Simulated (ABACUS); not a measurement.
# WN2 (R-3m) in ABACUS: equation of state

Aim: energy against volume of WN2 in PBE, for its equilibrium volume and stiffness.

Program: ABACUS 3.10.1. These are calculated values, not measurements. Logs are shortened: lines on timing, memory, paths and dates and some standing lists are left out, and cuts for length are marked.

### 1 The structure

It takes space group R-3m (No. 166, trigonal). The conventional cell has a = 2.890 Å, b = 2.890 Å, c = 16.400 Å, α = 90.00°, β = 90.00°, γ = 120.00°. W (site symmetry -3m) is surrounded by 6 W at 2.89 Å and 8 N at 2.90 to 3.06 Å. N (site symmetry 3m) has 3 N at 1.70 Å as nearest neighbours.

### 2 Equation of state, PBE, 12.39 Å³/atom (volume scaled by 0.94)

File INPUT:

```
INPUT_PARAMETERS
suffix              WN2
calculation         scf
basis_type          pw
pseudo_dir          ./
symmetry            1
dft_functional      pbe
ecutwfc             84
pseudo_rcut         10
nspin               1
nbands              16
ks_solver           dav
smearing_method     fd
smearing_sigma      0.00367493
scf_thr             1e-08
scf_nmax            100
mixing_type         broyden
mixing_beta         0.7
cal_force           1
cal_stress          1
kpar                4
```

File STRU:

```
ATOMIC_SPECIES
W 183.8400 W.upf
N 14.0070 N.upf

LATTICE_CONSTANT
1.8897261246

LATTICE_VECTORS
1.4155019271 0.8172404187 5.3550707277
-1.4155019271 0.8172404187 5.3550707277
0.0000000000 -1.6344808373 5.3550707277

ATOMIC_POSITIONS
Direct

W
0.0
1
0.0000000000 0.0000000000 0.0000000000 1 1 1

N
0.0
2
0.8230000000 0.8230000000 0.8230000000 1 1 1
0.1770000000 0.1770000000 0.1770000000 1 1 1
```

File KPT:

```
K_POINTS
0
Gamma
11 11 11 0 0 0
```

Potentials or basis: PseudoDojo NC SR 0.4.1 PBE standard, plane waves.

On the command line:

```sh
$ OMP_NUM_THREADS=1 mpirun -np 4 abacus > log
```

running log:

```text
ABACUS v3.10.1

               Atomic-orbital Based Ab-initio Computation at UStc

 ------------------------------------------------------------------------------------

 READING GENERAL INFORMATION
                           global_out_dir = OUT.WN2/
                           global_in_card = INPUT
                               pseudo_dir = ./
                              orbital_dir =
                                    DSIZE = 4
                                    GSIZE = 1

 READING UNITCELL INFORMATION
                                    ntype = 2
                  lattice constant (Bohr) = 1.88973
              lattice constant (Angstrom) = 1

 READING ATOM TYPE 1
                               atom label = W
                      L=0, number of zeta = 1
                      L=1, number of zeta = 1
                      L=2, number of zeta = 1
             number of atom for this type = 1

 READING ATOM TYPE 2
                               atom label = N
                      L=0, number of zeta = 1
                      L=1, number of zeta = 1
                      L=2, number of zeta = 1
             number of atom for this type = 2

                        TOTAL ATOM NUMBER = 3
DIRECT COORDINATES
    atom                   x                   y                   z     mag                  vx                  vy                  vz
taud_W1            0.0000000000        0.0000000000        0.0000000000  0.0000        0.0000000000        0.0000000000        0.0000000000
taud_N1            0.8230000000        0.8230000000        0.8230000000  0.0000        0.0000000000        0.0000000000        0.0000000000
taud_N2            0.1770000000        0.1770000000        0.1770000000  0.0000        0.0000000000        0.0000000000        0.0000000000

                          Volume (Bohr^3) = 250.826
                             Volume (A^3) = 37.1686

 Lattice vectors: (Cartesian coordinate: in unit of a_0)
              +1.4155            +0.81724            +5.35507
              -1.4155            +0.81724            +5.35507
                   +0            -1.63448            +5.35507
 Reciprocal vectors: (Cartesian coordinate: in unit of 2 pi/a_0)
            +0.353232           +0.203938          +0.0622463
            -0.353232           +0.203938          +0.0622463
                   +0           -0.407877          +0.0622463
 The esolver type has been set to : ksdft_pw

                PAO radial cut off (Bohr) = 10

 Read in pseudopotential file is W.upf
                     pseudopotential type = NC
          exchange-correlation functional = PBE
                 nonlocal core correction = 1
                        valence electrons = 14
                                     lmax = 3
                           number of zeta = 4
                     number of projectors = 8
                           L of projector = 0
                           L of projector = 0
                           L of projector = 1
                           L of projector = 1
                           L of projector = 2
                           L of projector = 2
                           L of projector = 3
                           L of projector = 3
                PAO radial cut off (Bohr) = 10

 Read in pseudopotential file is N.upf
                     pseudopotential type = NC
          exchange-correlation functional = PBE
                 nonlocal core correction = 1
                        valence electrons = 5
                                     lmax = 1
                           number of zeta = 2
                     number of projectors = 4
                           L of projector = 0
                           L of projector = 0
                           L of projector = 1
                           L of projector = 1
     initial pseudo atomic orbital number = 18

 SETUP THE ELECTRONS NUMBER
             electron number of element W = 14
       total electron number of element W = 14
             electron number of element N = 5
       total electron number of element N = 10
            AUTOSET number of electrons:  = 24
                           occupied bands = 12
                                   NBANDS = 16
                                   NLOCAL = 27

%%%%%%%%%%%%%%%%%%%%%%%%%%%%%%%%%%%%%%%%%%%%%%%%%%%%%%%%%%%%%%%%%%%%%%%%%%%%%%%%%%%%%%%%%%%%%%%%%%%%%%%%%%
 Warning: the number of valence electrons in pseudopotential > 6 for W: [Xe] 4f14 5d4 6s2
 Pseudopotentials with additional electrons can yield (more) accurate outcomes, but may be less efficient.
 If you're confident that your chosen pseudopotential is appropriate, you can safely ignore this warning.
%%%%%%%%%%%%%%%%%%%%%%%%%%%%%%%%%%%%%%%%%%%%%%%%%%%%%%%%%%%%%%%%%%%%%%%%%%%%%%%%%%%%%%%%%%%%%%%%%%%%%%%%%%

 SETUP THE PLANE WAVE BASIS
 energy cutoff for charge/potential (unit:Ry) = 336
            fft grid for charge/potential = [ 64, 64, 64 ]
                        fft grid division = [ 1, 1, 1 ]
        big fft grid for charge/potential = [ 64, 64, 64 ]
                                     nbxx = 262144
                                     nrxx = 262144

 SETUP PLANE WAVES FOR CHARGE/POTENTIAL
                    number of plane waves = 26117
                         number of sticks = 1461

 PARALLEL PW FOR CHARGE/POTENTIAL
     PROC   COLUMNS(POT)             PW
        1           1461          26117
 --------------- sum -------------------
        1           1461          26117
                            number of |g| = 2039
                                  max |g| = 30.388
                                  min |g| = 0

----------- Double Check Mixing Parameters Begin ------------
mixing_type: broyden
mixing_beta: 0.7
mixing_gg0: 1
mixing_gg0_min: 0.1
mixing_ndim: 8
[... 23 lines left out ...]
                               COS(ALPHA) = 0.872169
Original cell was already a primitive cell.
                        ROTATION MATRICES = 12
              PURE POINT GROUP OPERATIONS = 12
                   SPACE GROUP OPERATIONS = 12
                                       C2 = 3
                                       C3 = 2
                                       C4 = 0
                                       C6 = 0
                                       S1 = 3
                                       S3 = 0
                                       S4 = 0
                                       S6 = 2
                              POINT GROUP = D_3d
                                       C2 = 3
                                       C3 = 2
                                       C4 = 0
                                       C6 = 0
                                       S1 = 3
                                       S3 = 0
                                       S4 = 0
                                       S6 = 2
               POINT GROUP IN SPACE GROUP = D_3d

 SETUP K-POINTS
                                    nspin = 1
                   Input type of k points = Monkhorst-Pack(Gamma)
                                   nkstot = 1331
                       right hand lattice = 1
(for reciprocal lattice: )
                             BRAVAIS TYPE = 7
                     BRAVAIS LATTICE NAME = 07. Rhombohedral (Trigonal) cell
                                    ibrav = 7
                       right hand lattice = 1
(for k-lattice: )
                             BRAVAIS TYPE = 7
                     BRAVAIS LATTICE NAME = 07. Rhombohedral (Trigonal) cell
                                    ibrav = 7
                       right hand lattice = 1
                        ROTATION MATRICES = 12
                               nkstot_ibz = 146
K-POINTS REDUCTION ACCORDING TO SYMMETRY
     IBZ    DIRECT_X    DIRECT_Y    DIRECT_Z  WEIGHT  ibz2bz
       1  0.00000000  0.00000000  0.00000000  0.0008       0
       2  0.09090909  0.00000000  0.00000000  0.0045       1
       3  0.18181818  0.00000000  0.00000000  0.0045       2
       4  0.27272727  0.00000000  0.00000000  0.0045       3
       5  0.36363636  0.00000000  0.00000000  0.0045       4
       6  0.45454545  0.00000000  0.00000000  0.0045       5
[... 22 lines left out ...]
      29 -0.27272727  0.36363636  0.00000000  0.0090      40
      30 -0.27272727  0.27272727  0.00000000  0.0045      41
[... 116 further k points ...]

                               nkstot now = 146
[... K-POINTS DIRECT COORDINATES: 146 rows ...]

           k-point number in this process = 37
       minimum distributed K point number = 36
[... stars of the k points ...]

[... K-POINTS CARTESIAN COORDINATES: 37 rows ...]

[... K-POINTS DIRECT COORDINATES: 37 rows ...]

 SETUP PLANE WAVES FOR WAVE FUNCTIONS
     energy cutoff for wavefunc (unit:Ry) = 84
              fft grid for wave functions = [ 64, 64, 64 ]
                    number of plane waves = 4545
                         number of sticks = 461

 PARALLEL PW FOR WAVE FUNCTIONS
     PROC   COLUMNS(POT)             PW
        1            461           4545
 --------------- sum -------------------
        1            461           4545

 SETUP NONLOCAL PSEUDOPOTENTIALS IN PLANE WAVE BASIS
 W non-local projectors:
 projector 1 L=0
 projector 2 L=0
 projector 3 L=1
 projector 4 L=1
 projector 5 L=2
 projector 6 L=2
 projector 7 L=3
 projector 8 L=3
 N non-local projectors:
 projector 1 L=0
 projector 2 L=0
 projector 3 L=1
 projector 4 L=1
      TOTAL NUMBER OF NONLOCAL PROJECTORS = 48

 Init Non-Local PseudoPotential table :
 Init Non-Local-Pseudopotential done.

                                     npwx = 3278

 Make real space PAO into reciprocal space.
       max mesh points in Pseudopotential = 1001
     dq(describe PAO in reciprocal space) = 0.01
                                    max q = 1104

 number of pseudo atomic orbitals for W is 4
WARNING: norm of atomic wavefunction # 3 of atomic type W is 0.999981, renormalized
WARNING: norm of atomic wavefunction # 4 of atomic type W is 0.99991, renormalized

 number of pseudo atomic orbitals for N is 2
WARNING: norm of atomic wavefunction # 2 of atomic type N is 0.999999, renormalized

 -------------------------------------------
 SELF-CONSISTENT
 -------------------------------------------
                                 init_chg = atomic

 PW ALGORITHM --------------- ION=   1  ELEC=   1--------------------------------
 Notice: Threshold on eigenvalues was too large.
 hsover_error=0.24 > DRHO=0.128629
 Origin diag ethr = 0.01
 New diag ethr = 0.000535954

 Density error is 0.128958690576
                          Error Threshold = 0.000535953721243
----------------------------------------------------------
     Energy           Rydberg                 eV
----------------------------------------------------------
 E_KohnSham     -192.5812642056      -2620.2025212394
 E_Harris       -192.8765939294      -2624.2206882725
 E_Fermi        0.9445486064         12.8512430850
----------------------------------------------------------
[... 87 lines left out ...]
 Density error is 4.90131092512e-09
                          Error Threshold = 5.51895419959e-10
----------------------------------------------------------
     Energy           Rydberg                 eV
----------------------------------------------------------
 E_KohnSham     -192.6010666870      -2620.4719478218
 E_KS(sigma->0) -192.6003878528      -2620.4627118077
 E_Harris       -192.6009367309      -2620.4701796780
 E_band         -13.0183881115       -177.1242570917
 E_one_elec     -34.8363740900       -473.9731852838
 E_Hartree      28.5837848360        388.9023441760
 E_xc           -44.5785257966       -606.5219592732
 E_Ewald        -141.7685939680      -1928.8606754127
 E_entropy(-TS) -0.0013576685        -0.0184720281
 E_descf        0.0000000000         0.0000000000
 E_exx          0.0000000000         0.0000000000
 E_Fermi        0.9499583630         12.9248465992
----------------------------------------------------------

 charge density convergence is achieved
 final etot is -2620.4719478 eV
 EFERMI = 12.924846599 eV

 STATE ENERGY(eV) AND OCCUPATIONS    NSPIN == 1
 1/37 kpoint (Cartesian) = 0.0000 0.0000 0.0000 (3245 pws)
       1       -61.5296     0.00150263
       2       -26.0079     0.00150263
       3       -25.0454     0.00150263
       4       -25.0454     0.00150263
       5       -8.01701     0.00150263
       6        4.46288     0.00150263
[... 8 lines left out ...]
      15        15.1962    2.80798e-23
      16        15.1962    2.80798e-23
[... 76 lines left out ...]
       3       -25.8829     0.00901578
       4       -25.2560     0.00901578
       5       -4.95219     0.00901578
       6       -1.77352     0.00901578
[... 8 lines left out ...]
      15        15.5626    1.10647e-25
      16        17.7568    9.66540e-45

[... levels at 31 further k points ...]

------------------------------------------------------------------------------------------
 TOTAL-FORCE (eV/Angstrom)
------------------------------------------------------------------------------------------
                        W1         0.0000000000         0.0000000000         0.0000000000
                        N1         0.0000000000         0.0000000000        -0.6379516921
                        N2         0.0000000000         0.0000000000         0.6379516921
------------------------------------------------------------------------------------------

----------------------------------------------------------------
 TOTAL-STRESS (KBAR)
----------------------------------------------------------------
      -107.7722237348         0.0000000000        -0.0000000000
         0.0000000000      -107.7722237303         0.0000000007
        -0.0000000000         0.0000000007      -123.0400969058
----------------------------------------------------------------
 TOTAL-PRESSURE: -112.861515 KBAR

 --------------------------------------------
 !FINAL_ETOT_IS -2620.4719478217643882 eV
 --------------------------------------------
```

Run time: 89 s. Hardware: 4 MPI ranks of AMD EPYC 7R43 (Zen 3), shared host; peak memory 0.64 GiB.

What came out:

```yaml
Free_energy: -2620.4719 eV
Pressure: -11.3 GPa
Largest_force: 0.638 eV/Å
Band_gap_on_the_k_mesh: none (metal or under the smearing width)
```

### 3 Equation of state, PBE, 12.65 Å³/atom (volume scaled by 0.96)

INPUT is that of step 2.

STRU, as its differences from that of step 2:

```diff
@@ -8,5 +8,5 @@
 LATTICE_VECTORS
-1.4155019271 0.8172404187 5.3550707277
--1.4155019271 0.8172404187 5.3550707277
-0.0000000000 -1.6344808373 5.3550707277
+1.4254705790 0.8229958225 5.3927837359
+-1.4254705790 0.8229958225 5.3927837359
+0.0000000000 -1.6459916450 5.3927837359
```

KPT is that of step 2.

Potentials or basis: PseudoDojo NC SR 0.4.1 PBE standard, plane waves.

On the command line:

```sh
$ OMP_NUM_THREADS=1 mpirun -np 4 abacus > log
```

Wall time 89 s (4 MPI ranks of AMD EPYC 7R43 (Zen 3), shared host); peak memory 0.6 GiB.

Results (log left out):

| Item | Value |
| --- | --- |
| Free energy | -2620.4095 eV |
| Pressure | -14.0 GPa |
| Largest force | 0.540 eV/Å |
| Band gap on the k mesh | none (metal or under the smearing width) |

### 4 Equation of state, PBE, 12.92 Å³/atom (volume scaled by 0.98)

INPUT is that of step 3.

STRU, as its differences from that of step 3:

```diff
@@ -8,5 +8,5 @@
 LATTICE_VECTORS
-1.4254705790 0.8229958225 5.3927837359
--1.4254705790 0.8229958225 5.3927837359
-0.0000000000 -1.6459916450 5.3927837359
+1.4353017212 0.8286718351 5.4299765232
+-1.4353017212 0.8286718351 5.4299765232
+0.0000000000 -1.6573436703 5.4299765232
```

KPT is that of step 3.

On the command line:

```sh
$ OMP_NUM_THREADS=1 mpirun -np 4 abacus > log
```

It took 85 s on 4 MPI ranks of AMD EPYC 7R43 (Zen 3), shared host; peak memory 0.64 GiB.

Results (log left out):

```
Free energy            : -2620.3344 eV
Pressure               : -16.4 GPa
Largest force          : 0.452 eV/Å
Band gap on the k mesh : none (metal or under the smearing width)
```

### 5 Equation of state, PBE, 13.18 Å³/atom

INPUT is that of step 4.

STRU, as its differences from that of step 4:

```diff
@@ -8,5 +8,5 @@
 LATTICE_VECTORS
-1.4353017212 0.8286718351 5.4299765232
--1.4353017212 0.8286718351 5.4299765232
-0.0000000000 -1.6573436703 5.4299765232
+1.4450000000 0.8342711390 5.4666666667
+-1.4450000000 0.8342711390 5.4666666667
+0.0000000000 -1.6685422780 5.4666666667
```

KPT is that of step 4.

On the command line:

```sh
$ OMP_NUM_THREADS=1 mpirun -np 4 abacus > log
```

It took 81 s on 4 MPI ranks of AMD EPYC 7R43 (Zen 3), shared host; peak memory 0.64 GiB.

Results (log left out):

- Free energy: -2620.2478 eV
- Pressure: -18.6 GPa
- Largest force: 0.371 eV/Å
- Band gap on the k mesh: none (metal or under the smearing width)

### 6 Equation of state, PBE, 13.44 Å³/atom (volume scaled by 1.02)

INPUT is that of step 5.

STRU, as its differences from that of step 5:

```diff
@@ -8,5 +8,5 @@
 LATTICE_VECTORS
-1.4450000000 0.8342711390 5.4666666667
--1.4450000000 0.8342711390 5.4666666667
-0.0000000000 -1.6685422780 5.4666666667
+1.4545698153 0.8397962744 5.5028708123
+-1.4545698153 0.8397962744 5.5028708123
+0.0000000000 -1.6795925489 5.5028708123
```

KPT is that of step 5.

Potentials or basis: PseudoDojo NC SR 0.4.1 PBE standard, plane waves.

On the command line:

```sh
$ OMP_NUM_THREADS=1 mpirun -np 4 abacus > log
```

Wall time 86 s (4 MPI ranks of AMD EPYC 7R43 (Zen 3), shared host); peak memory 0.64 GiB.

It converged, with:

```yaml
Free_energy: -2620.1510 eV
Pressure: -20.6 GPa
Largest_force: 0.296 eV/Å
Band_gap_on_the_k_mesh: none (metal or under the smearing width)
```

### 7 Equation of state, PBE, 13.71 Å³/atom (volume scaled by 1.04)

INPUT is that of step 6.

STRU, as its differences from that of step 6:

```diff
@@ -8,5 +8,5 @@
 LATTICE_VECTORS
-1.4545698153 0.8397962744 5.5028708123
--1.4545698153 0.8397962744 5.5028708123
-0.0000000000 -1.6795925489 5.5028708123
+1.4640153385 0.8452496498 5.5386047409
+-1.4640153385 0.8452496498 5.5386047409
+0.0000000000 -1.6904992996 5.5386047409
```

KPT is that of step 6.

On the command line:

```sh
$ OMP_NUM_THREADS=1 mpirun -np 4 abacus > log
```

Run time: 92 s. Hardware: 4 MPI ranks of AMD EPYC 7R43 (Zen 3), shared host; peak memory 0.64 GiB.

It converged, with:

```yaml
Free_energy: -2620.0451 eV
Pressure: -22.3 GPa
Largest_force: 0.225 eV/Å
Band_gap_on_the_k_mesh: none (metal or under the smearing width)
```

### 8 Equation of state, PBE, 13.97 Å³/atom (volume scaled by 1.06)

INPUT is that of step 7.

STRU, as its differences from that of step 7:

```diff
@@ -8,5 +8,5 @@
 LATTICE_VECTORS
-1.4640153385 0.8452496498 5.5386047409
--1.4640153385 0.8452496498 5.5386047409
-0.0000000000 -1.6904992996 5.5386047409
+1.4733405284 0.8506335507 5.5738834293
+-1.4733405284 0.8506335507 5.5738834293
+0.0000000000 -1.7012671014 5.5738834293
```

KPT is that of step 7.

On the command line:

```sh
$ OMP_NUM_THREADS=1 mpirun -np 4 abacus > log
```

Wall time 2.1 min (4 MPI ranks of AMD EPYC 7R43 (Zen 3), shared host); peak memory 0.76 GiB.

The run converged. Its results:

- Free energy: -2619.9311 eV
- Pressure: -23.8 GPa
- Largest force: 0.157 eV/Å
- Band gap on the k mesh: none (metal or under the smearing width)

### 9 Equation of state, PBE

Potentials or basis: PseudoDojo NC SR 0.4.1 PBE standard, plane waves.

This step only gathers the single runs of the series.

What came out:

```yaml
Equilibrium_volume: "11.54 Å³/atom (rough: see the caveat)"
Bulk_modulus_at_fixed_shape_and_positions: 183 GPa (rough)
```

Energy against volume, from the lowest point:
```
volume (Å³/atom)  energy (meV/atom)
          12.390               0.00
          12.653              20.80
          12.917              45.85
          13.180              74.71
          13.444             106.99
          13.708             142.30
          13.971             180.29
```

Caveat: the minimum lies near or beyond the end of the volumes run; the cell was scaled at fixed shape and fractional positions, which overstates the stiffness of a crystal with free parameters, most of all of layers and chains. Spin-orbit coupling is left out, which matters for the levels of W.
